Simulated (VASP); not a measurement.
# MnRh (P4/mmm) in VASP: further runs, part 7 of 8

VASP 6.6.1. Earlier steps stand in the parts before.

### Step 84. Equation of state, PBE, collinear spin, ferromagnetic start, 14.16 Å³/atom

INCAR

```
PREC     = Accurate       # precision mode
ENCUT    = 520            # plane-wave cutoff, eV
EDIFF    = 1E-6           # SCF threshold, eV
ISMEAR   = 1              # smearing method
SIGMA    = 0.1            # smearing width, eV
LREAL    = False          # projectors in reciprocal space
LASPH    = True           # aspherical terms in the spheres
NELM     = 100            # most SCF steps
ALGO     = Normal         # electronic algorithm
ISIF     = 2              # what is computed and relaxed
LWAVE    = False          # write WAVECAR
LCHARG   = False          # write CHGCAR
ISPIN    = 2              # spin polarisation
MAGMOM   = 0.6 4          # initial moments
LORBIT   = 11             # projections on sites
LMAXMIX  = 4              # l up to which the mixer works
GGA      = PE             # functional
ADDGRID  = False
```

KPOINTS

```
Automatic mesh
0
Gamma
  8 8 7
```

POSCAR

```
MnRh
1.0
    2.8064455945      0.0000000000      0.0000000000
    0.0000000000      2.8064455945      0.0000000000
    0.0000000000      0.0000000000      3.5952498172
Rh Mn
1 1
Direct
    0.5000000000      0.5000000000      0.5000000000
    0.0000000000      0.0000000000      0.0000000000
```

Potentials or basis: VASP PAW PBE potentials, release 64 (Rh_pv, Mn_pv).

Command:

```bash
$ cat potpaw_PBE.64/Rh_pv/POTCAR potpaw_PBE.64/Mn_pv/POTCAR > POTCAR
$ mpirun -np 1 vasp_std > vasp.out
```

Wall time 51 s (1 thread of Intel Xeon Platinum 8488C (Sapphire Rapids), shared host); peak memory 0.19 GiB.

These settings aren't checked as converged: the numbers below hold their error.

Results:

* Free energy: -16.3974 eV
* Pressure: -3.9 GPa
* Band gap on the k mesh: none (metal or under the smearing width)
* Net moment: 3.51 μB per cell
* Site moments: Rh +0.04; Mn +3.36 μB
* Valence electrons inside the program's atomic spheres: Rh 13.79; Mn 11.54

### Step 85. Equation of state, PBE, collinear spin, ferromagnetic start, 13.33 Å³/atom

Edit INCAR of step 84 so:

```diff
@@ -1,3 +1,3 @@
 PREC     = Accurate       # precision mode
-ENCUT    = 520            # plane-wave cutoff, eV
+ENCUT    = 460            # plane-wave cutoff, eV
 EDIFF    = 1E-6           # SCF threshold, eV
```

KPOINTS

```
Automatic mesh
0
Gamma
  10 10 8
```

POSCAR

```
MnRh
1.0
    2.7508577344      0.0000000000      0.0000000000
    0.0000000000      2.7508577344      0.0000000000
    0.0000000000      0.0000000000      3.5240379453
Rh Mn
1 1
Direct
    0.5000000000      0.5000000000      0.5000000000
    0.0000000000      0.0000000000      0.0000000000
```

Command:

```bash
$ cat potpaw_PBE.64/Rh_pv/POTCAR potpaw_PBE.64/Mn_pv/POTCAR > POTCAR
$ mpirun -np 1 vasp_std > vasp.out
```

It took 91 s on 1 thread of Intel Xeon Platinum 8488C (Sapphire Rapids), shared host; peak memory 0.19 GiB.

The run converged, but some of its settings lie outside the range that counts as converged, so its numbers aren't taken as properties of the crystal.

What came out:

```yaml
Free_energy: -16.3796 eV
Pressure: 5.0 GPa
Band_gap_on_the_k_mesh: none (metal or under the smearing width)
Net_moment: 3.21 μB per cell
Site_moments: Rh +0.03; Mn +3.10 μB
Valence_electrons_inside_the_program's_atomic_spheres: Rh 13.87; Mn 11.64
```

### Step 86. Equation of state, PBE, collinear spin, ferromagnetic start, 14.16 Å³/atom

INCAR is that of step 85.

KPOINTS is that of step 85.

POSCAR

```
MnRh
1.0
    2.8064455945      0.0000000000      0.0000000000
    0.0000000000      2.8064455945      0.0000000000
    0.0000000000      0.0000000000      3.5952498172
Rh Mn
1 1
Direct
    0.5000000000      0.5000000000      0.5000000000
    0.0000000000      0.0000000000      0.0000000000
```

Command:

```bash
$ cat potpaw_PBE.64/Rh_pv/POTCAR potpaw_PBE.64/Mn_pv/POTCAR > POTCAR
$ mpirun -np 1 vasp_std > vasp.out
```

Wall time 69 s (1 thread of Intel Xeon Platinum 8488C (Sapphire Rapids), shared host); peak memory 0.2 GiB.

These settings aren't checked as converged: the numbers below hold their error.

Results:

- Free energy: -16.3830 eV
- Pressure: -4.6 GPa
- Band gap on the k mesh: none (metal or under the smearing width)
- Net moment: 3.47 μB per cell
- Site moments: Rh +0.05; Mn +3.33 μB
- Valence electrons inside the program's atomic spheres: Rh 13.79; Mn 11.55

### Step 87. Equation of state, PBE, collinear spin, ferromagnetic start, 13.33 Å³/atom

Edit INCAR of step 86 so:

```diff
@@ -4,3 +4,3 @@
 ISMEAR   = 1              # smearing method
-SIGMA    = 0.1            # smearing width, eV
+SIGMA    = 0.4            # smearing width, eV
 LREAL    = False          # projectors in reciprocal space
```

KPOINTS is that of step 86.

POSCAR

```
MnRh
1.0
    2.7508577344      0.0000000000      0.0000000000
    0.0000000000      2.7508577344      0.0000000000
    0.0000000000      0.0000000000      3.5240379453
Rh Mn
1 1
Direct
    0.5000000000      0.5000000000      0.5000000000
    0.0000000000      0.0000000000      0.0000000000
```

Potentials or basis: VASP PAW PBE potentials, release 64 (Rh_pv, Mn_pv).

Command:

```bash
$ cat potpaw_PBE.64/Rh_pv/POTCAR potpaw_PBE.64/Mn_pv/POTCAR > POTCAR
$ mpirun -np 1 vasp_std > vasp.out
```

Wall time 73 s (1 thread of Intel Xeon Platinum 8488C (Sapphire Rapids), shared host); peak memory 0.2 GiB.

The run converged, but some of its settings lie outside the range that counts as converged, so its numbers aren't taken as properties of the crystal.

What came out:

- Free energy: -16.3777 eV
- Pressure: 5.4 GPa
- Band gap on the k mesh: none (metal or under the smearing width)
- Net moment: 3.25 μB per cell
- Site moments: Rh +0.04; Mn +3.12 μB
- Valence electrons inside the program's atomic spheres: Rh 13.87; Mn 11.64

### Step 88. Equation of state, PBE, collinear spin, ferromagnetic start, 14.16 Å³/atom

INCAR is that of step 87.

KPOINTS is that of step 87.

POSCAR

```
MnRh
1.0
    2.8064455945      0.0000000000      0.0000000000
    0.0000000000      2.8064455945      0.0000000000
    0.0000000000      0.0000000000      3.5952498172
Rh Mn
1 1
Direct
    0.5000000000      0.5000000000      0.5000000000
    0.0000000000      0.0000000000      0.0000000000
```

Command:

```bash
$ cat potpaw_PBE.64/Rh_pv/POTCAR potpaw_PBE.64/Mn_pv/POTCAR > POTCAR
$ mpirun -np 1 vasp_std > vasp.out
```

Wall time 68 s (1 thread of Intel Xeon Platinum 8488C (Sapphire Rapids), shared host); peak memory 0.2 GiB.

The run converged, but some of its settings lie outside the range that counts as converged, so its numbers aren't taken as properties of the crystal.

Results:

```
Free energy                                           : -16.3889 eV
Pressure                                              : -3.7 GPa
Band gap on the k mesh                                : none (metal or under the smearing width)
Net moment                                            : 3.56 μB per cell
Site moments                                          : Rh +0.07; Mn +3.38 μB
Valence electrons inside the program's atomic spheres : Rh 13.79; Mn 11.55
```

### Step 89. Equation of state, PBE, collinear spin, ferromagnetic start, 13.33 Å³/atom

Edit INCAR of step 88 so:

```diff
@@ -4,3 +4,3 @@
 ISMEAR   = 1              # smearing method
-SIGMA    = 0.4            # smearing width, eV
+SIGMA    = 0.2            # smearing width, eV
 LREAL    = False          # projectors in reciprocal space
```

KPOINTS is that of step 88.

POSCAR

```
MnRh
1.0
    2.7508577344      0.0000000000      0.0000000000
    0.0000000000      2.7508577344      0.0000000000
    0.0000000000      0.0000000000      3.5240379453
Rh Mn
1 1
Direct
    0.5000000000      0.5000000000      0.5000000000
    0.0000000000      0.0000000000      0.0000000000
```

Command:

```bash
$ cat potpaw_PBE.64/Rh_pv/POTCAR potpaw_PBE.64/Mn_pv/POTCAR > POTCAR
$ mpirun -np 1 vasp_std > vasp.out
```

Run time: 2.2 min. Hardware: 1 thread of Intel Xeon Platinum 8488C (Sapphire Rapids), shared host; peak memory 0.2 GiB.

These settings aren't checked as converged: the numbers below hold their error.

Results:

- Free energy: -16.3789 eV
- Pressure: 4.9 GPa
- Band gap on the k mesh: none (metal or under the smearing width)
- Net moment: 3.20 μB per cell
- Site moments: Rh +0.03; Mn +3.10 μB
- Valence electrons inside the program's atomic spheres: Rh 13.87; Mn 11.64

### Step 90. Equation of state, PBE, collinear spin, ferromagnetic start, 14.16 Å³/atom

INCAR is that of step 89.

KPOINTS is that of step 89.

POSCAR

```
MnRh
1.0
    2.8064455945      0.0000000000      0.0000000000
    0.0000000000      2.8064455945      0.0000000000
    0.0000000000      0.0000000000      3.5952498172
Rh Mn
1 1
Direct
    0.5000000000      0.5000000000      0.5000000000
    0.0000000000      0.0000000000      0.0000000000
```

Potentials or basis: VASP PAW PBE potentials, release 64 (Rh_pv, Mn_pv).

Command:

```bash
$ cat potpaw_PBE.64/Rh_pv/POTCAR potpaw_PBE.64/Mn_pv/POTCAR > POTCAR
$ mpirun -np 1 vasp_std > vasp.out
```

It took 65 s on 1 thread of Intel Xeon Platinum 8488C (Sapphire Rapids), shared host; peak memory 0.2 GiB.

These settings aren't checked as converged: the numbers below hold their error.

What came out:

| Property | Result |
| --- | --- |
| Free energy | -16.3840 eV |
| Pressure | -4.2 GPa |
| Band gap on the k mesh | none (metal or under the smearing width) |
| Net moment | 3.51 μB per cell |
| Site moments | Rh +0.06; Mn +3.35 μB |
| Valence electrons inside the program's atomic spheres | Rh 13.79; Mn 11.55 |

### Step 91. Equation of state, PBE, collinear spin, ferromagnetic start, 13.33 Å³/atom

Edit INCAR of step 90 so:

```diff
@@ -4,3 +4,3 @@
 ISMEAR   = 1              # smearing method
-SIGMA    = 0.2            # smearing width, eV
+SIGMA    = 0.05           # smearing width, eV
 LREAL    = False          # projectors in reciprocal space
```

KPOINTS is that of step 90.

POSCAR

```
MnRh
1.0
    2.7508577344      0.0000000000      0.0000000000
    0.0000000000      2.7508577344      0.0000000000
    0.0000000000      0.0000000000      3.5240379453
Rh Mn
1 1
Direct
    0.5000000000      0.5000000000      0.5000000000
    0.0000000000      0.0000000000      0.0000000000
```

Command:

```bash
$ cat potpaw_PBE.64/Rh_pv/POTCAR potpaw_PBE.64/Mn_pv/POTCAR > POTCAR
$ mpirun -np 1 vasp_std > vasp.out
```

Wall time 85 s (1 thread of Intel Xeon Platinum 8488C (Sapphire Rapids), shared host); peak memory 0.2 GiB.

The run converged, but some of its settings lie outside the range that counts as converged, so its numbers aren't taken as properties of the crystal.

What came out:

```yaml
Free_energy: -16.3793 eV
Pressure: 5.2 GPa
Band_gap_on_the_k_mesh: none (metal or under the smearing width)
Net_moment: 3.22 μB per cell
Site_moments: Rh +0.04; Mn +3.11 μB
Valence_electrons_inside_the_program's_atomic_spheres: Rh 13.87; Mn 11.64
```

### Step 92. Equation of state, PBE, collinear spin, ferromagnetic start, 14.16 Å³/atom

INCAR is that of step 91.

KPOINTS is that of step 91.

POSCAR

```
MnRh
1.0
    2.8064455945      0.0000000000      0.0000000000
    0.0000000000      2.8064455945      0.0000000000
    0.0000000000      0.0000000000      3.5952498172
Rh Mn
1 1
Direct
    0.5000000000      0.5000000000      0.5000000000
    0.0000000000      0.0000000000      0.0000000000
```

Command:

```bash
$ cat potpaw_PBE.64/Rh_pv/POTCAR potpaw_PBE.64/Mn_pv/POTCAR > POTCAR
$ mpirun -np 1 vasp_std > vasp.out
```

It took 75 s on 1 thread of Intel Xeon Platinum 8488C (Sapphire Rapids), shared host; peak memory 0.2 GiB.

The run converged, but some of its settings lie outside the range that counts as converged, so its numbers aren't taken as properties of the crystal.

Results:

| Quantity | Value |
| --- | --- |
| Free energy | -16.3827 eV |
| Pressure | -5.0 GPa |
| Band gap on the k mesh | none (metal or under the smearing width) |
| Net moment | 3.41 μB per cell |
| Site moments | Rh +0.03; Mn +3.30 μB |
| Valence electrons inside the program's atomic spheres | Rh 13.79; Mn 11.55 |

### Step 93. Equation of state, PBE, collinear spin, ferromagnetic start, 13.33 Å³/atom

Edit INCAR of step 92 so:

```diff
@@ -4,3 +4,3 @@
 ISMEAR   = 1              # smearing method
-SIGMA    = 0.05           # smearing width, eV
+SIGMA    = 0.02           # smearing width, eV
 LREAL    = False          # projectors in reciprocal space
```

KPOINTS is that of step 92.

POSCAR

```
MnRh
1.0
    2.7508577344      0.0000000000      0.0000000000
    0.0000000000      2.7508577344      0.0000000000
    0.0000000000      0.0000000000      3.5240379453
Rh Mn
1 1
Direct
    0.5000000000      0.5000000000      0.5000000000
    0.0000000000      0.0000000000      0.0000000000
```

Potentials or basis: VASP PAW PBE potentials, release 64 (Rh_pv, Mn_pv).

Command:

```bash
$ cat potpaw_PBE.64/Rh_pv/POTCAR potpaw_PBE.64/Mn_pv/POTCAR > POTCAR
$ mpirun -np 1 vasp_std > vasp.out
```

Run time: 2.4 min. Hardware: 1 thread of Intel Xeon Platinum 8488C (Sapphire Rapids), shared host; peak memory 0.2 GiB.

The run converged, but some of its settings lie outside the range that counts as converged, so its numbers aren't taken as properties of the crystal.

What came out:

- Free energy: -16.3792 eV
- Pressure: 5.1 GPa
- Band gap on the k mesh: none (metal or under the smearing width)
- Net moment: 3.22 μB per cell
- Site moments: Rh +0.03; Mn +3.11 μB
- Valence electrons inside the program's atomic spheres: Rh 13.87; Mn 11.64

### Step 94. Equation of state, PBE, collinear spin, ferromagnetic start, 14.16 Å³/atom

INCAR is that of step 93.

KPOINTS is that of step 93.

POSCAR

```
MnRh
1.0
    2.8064455945      0.0000000000      0.0000000000
    0.0000000000      2.8064455945      0.0000000000
    0.0000000000      0.0000000000      3.5952498172
Rh Mn
1 1
Direct
    0.5000000000      0.5000000000      0.5000000000
    0.0000000000      0.0000000000      0.0000000000
```

Command:

```bash
$ cat potpaw_PBE.64/Rh_pv/POTCAR potpaw_PBE.64/Mn_pv/POTCAR > POTCAR
$ mpirun -np 1 vasp_std > vasp.out
```

Run time: 72 s. Hardware: 1 thread of Intel Xeon Platinum 8488C (Sapphire Rapids), shared host; peak memory 0.2 GiB.

The run converged, but some of its settings lie outside the range that counts as converged, so its numbers aren't taken as properties of the crystal.

What came out:

```yaml
Free_energy: -16.3828 eV
Pressure: -5.0 GPa
Band_gap_on_the_k_mesh: none (metal or under the smearing width)
Net_moment: 3.41 μB per cell
Site_moments: Rh +0.03; Mn +3.29 μB
Valence_electrons_inside_the_program's_atomic_spheres: Rh 13.79; Mn 11.55
```

### Step 95. Equation of state, PBE, collinear spin, ferromagnetic start, 13.33 Å³/atom

Edit INCAR of step 94 so:

```diff
@@ -3,4 +3,4 @@
 EDIFF    = 1E-6           # SCF threshold, eV
-ISMEAR   = 1              # smearing method
-SIGMA    = 0.02           # smearing width, eV
+ISMEAR   = -5             # smearing method
+SIGMA    = 0.1            # smearing width, eV
 LREAL    = False          # projectors in reciprocal space
```

KPOINTS is that of step 94.

POSCAR

```
MnRh
1.0
    2.7508577344      0.0000000000      0.0000000000
    0.0000000000      2.7508577344      0.0000000000
    0.0000000000      0.0000000000      3.5240379453
Rh Mn
1 1
Direct
    0.5000000000      0.5000000000      0.5000000000
    0.0000000000      0.0000000000      0.0000000000
```

Command:

```bash
$ cat potpaw_PBE.64/Rh_pv/POTCAR potpaw_PBE.64/Mn_pv/POTCAR > POTCAR
$ mpirun -np 1 vasp_std > vasp.out
```

Wall time 90 s (1 thread of Intel Xeon Platinum 8488C (Sapphire Rapids), shared host); peak memory 0.2 GiB.

These settings aren't checked as converged: the numbers below hold their error.

What came out:

* Free energy: -16.3818 eV
* Pressure: 5.5 GPa
* Band gap on the k mesh: none (metal or under the smearing width)
* Net moment: 3.24 μB per cell
* Site moments: Rh +0.03; Mn +3.13 μB
* Valence electrons inside the program's atomic spheres: Rh 13.87; Mn 11.64

Caveat: tetrahedron occupations give inexact forces and stress in metals.

### Step 96. Equation of state, PBE, collinear spin, ferromagnetic start, 14.16 Å³/atom

INCAR is that of step 95.

KPOINTS is that of step 95.

POSCAR

```
MnRh
1.0
    2.8064455945      0.0000000000      0.0000000000
    0.0000000000      2.8064455945      0.0000000000
    0.0000000000      0.0000000000      3.5952498172
Rh Mn
1 1
Direct
    0.5000000000      0.5000000000      0.5000000000
    0.0000000000      0.0000000000      0.0000000000
```

Potentials or basis: VASP PAW PBE potentials, release 64 (Rh_pv, Mn_pv).

Command:

```bash
$ cat potpaw_PBE.64/Rh_pv/POTCAR potpaw_PBE.64/Mn_pv/POTCAR > POTCAR
$ mpirun -np 1 vasp_std > vasp.out
```

Wall time 81 s (1 thread of Intel Xeon Platinum 8488C (Sapphire Rapids), shared host); peak memory 0.21 GiB.

The run converged, but some of its settings lie outside the range that counts as converged, so its numbers aren't taken as properties of the crystal.

Results:

```yaml
Free_energy: -16.3872 eV
Pressure: -4.0 GPa
Band_gap_on_the_k_mesh: none (metal or under the smearing width)
Net_moment: 3.50 μB per cell
Site_moments: Rh +0.05; Mn +3.37 μB
Valence_electrons_inside_the_program's_atomic_spheres: Rh 13.79; Mn 11.54
```

Caveat: tetrahedron occupations give inexact forces and stress in metals.

### Step 97. Equation of state, PBE, collinear spin, ferromagnetic start, 13.33 Å³/atom

Edit INCAR of step 96 so:

```diff
@@ -3,3 +3,3 @@
 EDIFF    = 1E-6           # SCF threshold, eV
-ISMEAR   = -5             # smearing method
+ISMEAR   = 0              # smearing method
 SIGMA    = 0.1            # smearing width, eV
```

KPOINTS is that of step 96.

POSCAR

```
MnRh
1.0
    2.7508577344      0.0000000000      0.0000000000
    0.0000000000      2.7508577344      0.0000000000
    0.0000000000      0.0000000000      3.5240379453
Rh Mn
1 1
Direct
    0.5000000000      0.5000000000      0.5000000000
    0.0000000000      0.0000000000      0.0000000000
```

Command:

```bash
$ cat potpaw_PBE.64/Rh_pv/POTCAR potpaw_PBE.64/Mn_pv/POTCAR > POTCAR
$ mpirun -np 1 vasp_std > vasp.out
```

It took 86 s on 1 thread of Intel Xeon Platinum 8488C (Sapphire Rapids), shared host; peak memory 0.2 GiB.

These settings aren't checked as converged: the numbers below hold their error.

What came out:

```
Free energy                                           : -16.3856 eV
Pressure                                              : 5.0 GPa
Band gap on the k mesh                                : none (metal or under the smearing width)
Net moment                                            : 3.20 μB per cell
Site moments                                          : Rh +0.03; Mn +3.10 μB
Valence electrons inside the program's atomic spheres : Rh 13.87; Mn 11.64
```

### Step 98. Equation of state, PBE, collinear spin, ferromagnetic start, 14.16 Å³/atom

INCAR is that of step 97.

KPOINTS is that of step 97.

POSCAR

```
MnRh
1.0
    2.8064455945      0.0000000000      0.0000000000
    0.0000000000      2.8064455945      0.0000000000
    0.0000000000      0.0000000000      3.5952498172
Rh Mn
1 1
Direct
    0.5000000000      0.5000000000      0.5000000000
    0.0000000000      0.0000000000      0.0000000000
```

Command:

```bash
$ cat potpaw_PBE.64/Rh_pv/POTCAR potpaw_PBE.64/Mn_pv/POTCAR > POTCAR
$ mpirun -np 1 vasp_std > vasp.out
```

Run time: 65 s. Hardware: 1 thread of Intel Xeon Platinum 8488C (Sapphire Rapids), shared host; peak memory 0.2 GiB.

These settings aren't checked as converged: the numbers below hold their error.

What came out:

```yaml
Free_energy: -16.3904 eV
Pressure: -4.3 GPa
Band_gap_on_the_k_mesh: none (metal or under the smearing width)
Net_moment: 3.50 μB per cell
Site_moments: Rh +0.06; Mn +3.34 μB
Valence_electrons_inside_the_program's_atomic_spheres: Rh 13.79; Mn 11.55
```

### Step 99. Equation of state, PBE, collinear spin, ferromagnetic start, 13.33 Å³/atom

Edit INCAR of step 98 so:

```diff
@@ -3,3 +3,3 @@
 EDIFF    = 1E-6           # SCF threshold, eV
-ISMEAR   = 0              # smearing method
+ISMEAR   = -1             # smearing method
 SIGMA    = 0.1            # smearing width, eV
```

KPOINTS is that of step 98.

POSCAR

```
MnRh
1.0
    2.7508577344      0.0000000000      0.0000000000
    0.0000000000      2.7508577344      0.0000000000
    0.0000000000      0.0000000000      3.5240379453
Rh Mn
1 1
Direct
    0.5000000000      0.5000000000      0.5000000000
    0.0000000000      0.0000000000      0.0000000000
```

Potentials or basis: VASP PAW PBE potentials, release 64 (Rh_pv, Mn_pv).

Command:

```bash
$ cat potpaw_PBE.64/Rh_pv/POTCAR potpaw_PBE.64/Mn_pv/POTCAR > POTCAR
$ mpirun -np 1 vasp_std > vasp.out
```

Run time: 78 s. Hardware: 1 thread of Intel Xeon Platinum 8488C (Sapphire Rapids), shared host; peak memory 0.2 GiB.

The run converged, but some of its settings lie outside the range that counts as converged, so its numbers aren't taken as properties of the crystal.

Results:

- Free energy: -16.4204 eV
- Pressure: 5.1 GPa
- Band gap on the k mesh: none (metal or under the smearing width)
- Net moment: 3.20 μB per cell
- Site moments: Rh +0.04; Mn +3.08 μB
- Valence electrons inside the program's atomic spheres: Rh 13.87; Mn 11.64

### Step 100. Equation of state, PBE, collinear spin, ferromagnetic start, 14.16 Å³/atom

INCAR is that of step 99.

KPOINTS is that of step 99.

POSCAR

```
MnRh
1.0
    2.8064455945      0.0000000000      0.0000000000
    0.0000000000      2.8064455945      0.0000000000
    0.0000000000      0.0000000000      3.5952498172
Rh Mn
1 1
Direct
    0.5000000000      0.5000000000      0.5000000000
    0.0000000000      0.0000000000      0.0000000000
```

Command:

```bash
$ cat potpaw_PBE.64/Rh_pv/POTCAR potpaw_PBE.64/Mn_pv/POTCAR > POTCAR
$ mpirun -np 1 vasp_std > vasp.out
```

Run time: 67 s. Hardware: 1 thread of Intel Xeon Platinum 8488C (Sapphire Rapids), shared host; peak memory 0.2 GiB.

The run converged, but some of its settings lie outside the range that counts as converged, so its numbers aren't taken as properties of the crystal.

What came out:

```yaml
Free_energy: -16.4288 eV
Pressure: -3.9 GPa
Band_gap_on_the_k_mesh: none (metal or under the smearing width)
Net_moment: 3.52 μB per cell
Site_moments: Rh +0.07; Mn +3.35 μB
Valence_electrons_inside_the_program's_atomic_spheres: Rh 13.79; Mn 11.55
```

(Part 7 of 8 ends here.)
